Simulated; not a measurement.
**GdTl: strain and displacement**

```yaml
crystal:
  lattice:
    - [3.81356, 0.00000, 0.00000]
    - [0.00000, 3.81356, 0.00000]
    - [0.00000, 0.00000, 3.81356]
  atoms:
    - { symbol: Gd, position: [0.00000, 0.00000, 0.00000] }
    - { symbol: Tl, position: [0.50000, 0.50000, 0.50000] }
```

Atoms are numbered in the order listed.

The cell is the one relaxed in the Materials Project (mp-19966), not relaxed further here; entries there can be hypothetical.

Semilocal functionals without a Hubbard term describe localised f shells poorly; where the shell is localised, the real material differs.

The magnetic state is the one reached from the start moments; no search over orders was made, so it needn't be the ground state.

No spin–orbit coupling, which matters for the heavy atoms here.

Level of theory: DFT, LDA, all-electron LAPW, scalar-relativistic.

Sampling and basis: a Γ-centred 10×10×10 k mesh, Fermi–Dirac smearing of 0.05 eV, basis error target 0.5 meV/atom, spin-polarised from start moments Gd1 7 μB.

The unchanged cell is at -3.73 GPa.

In a metal, stresses and small energies carry noise from the k mesh.

x, y and z are the Cartesian axes of the cell as listed; fractional coordinates follow a strain, and an engineering shear is twice the off-diagonal strain component.

(1) With this change (z strained by -3 % at fixed volume), what becomes of the energy and stress and moment?

With xy engineering shear strain of -2 %: energy change under 1 meV/atom; stress change (xx, yy, zz, yz, xz, xy) 0.03, 0.03, 0.02, 0.00, 0.00, 0.58 GPa, compression positive; moment 7.19 → 7.19 μB.

(2) With this change (atom 2 (Tl) moved by (0.0800, 0.0000, 0.0000) Å), what becomes of the energy and stress and forces and moment?

(3) What force constant does this one finite step give for Tl2 along its displacement (all its periodic images move with it)?

Results:

(1) Energy change +3 meV/atom; stress change (xx, yy, zz, yz, xz, xy) -0.33, -0.33, 0.64, 0.00, 0.00, 0.00 GPa, compression positive; moment 7.19 → 7.20 μB.

(2) Energy change +3 meV/atom; stress change (xx, yy, zz, yz, xz, xy) 0.05, 0.09, 0.09, 0.00, 0.00, 0.00 GPa, compression positive; change of the force on Tl2 (-0.162, 0.000, 0.000) eV/Å; moment 7.19 → 7.19 μB.

(3) k = −ΔF·u/|u|² = 2.03 eV/Å², so the force pulls the atom back.

Time and hardware: 4 timed runs behind this (inputs of 2 atoms) took 1.9 to 5.3 min of wall time each, on one thread of Arm Neoverse V1 (where recorded). Some hosts were shared, so the times are rough. The program was a development build.
